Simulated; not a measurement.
# Two states of NbCrF6

```
CELL_PARAMETERS angstrom
-2.76420 2.76420 4.21750
2.76420 -2.76420 4.21750
2.76420 2.76420 -4.21750
ATOMIC_POSITIONS crystal
Nb 0.00000 0.00000 0.00000
Cr 0.50000 0.50000 0.00000
F 0.24400 0.24400 0.48800
F 0.24400 0.75600 0.00000
F 0.75600 0.75600 0.51200
F 0.75600 0.24400 0.00000
F 0.21600 0.21600 0.00000
F 0.78400 0.78400 0.00000
```

Level: r2SCAN, with U_eff = 1.86 eV on Cr d, U_eff = 3.48 eV on Nb d (atomic projectors); 500 eV; 5×5×5 Γ-centred mesh; cold occupations (width 0.0277 eV); the program, fixed geometry.

State A: Nb1 down, Cr2 up (collinear spin). State B: Nb1 up, Cr2 up (collinear spin).

Problem. Which state is lower, and how do they differ?

Solution. State A is lower by 7.0 meV an atom at zero smearing.

```tsv
state	free energy (meV/atom)	largest moment in a small sphere (μB)	net moment (μB/cell)	gap on mesh (eV)	pressure (GPa)	largest force (eV/Å)
A	0.0	3.15	3.00	0.99	15.2	3.54
B	7.0	3.16	5.00	0.88	15.6	3.59
```

Origin: a database entry at a rescaled volume. Caveats: forces this large suggest misplaced atoms in the database entry; atoms or cell far from equilibrium; an odd or shifted mesh can miss the band edges, so this level's true gap may be smaller.

Two timed runs behind this (inputs of 8 atoms) took 2.5 min of wall time each, on one thread (processor not recorded). The program was a development build.
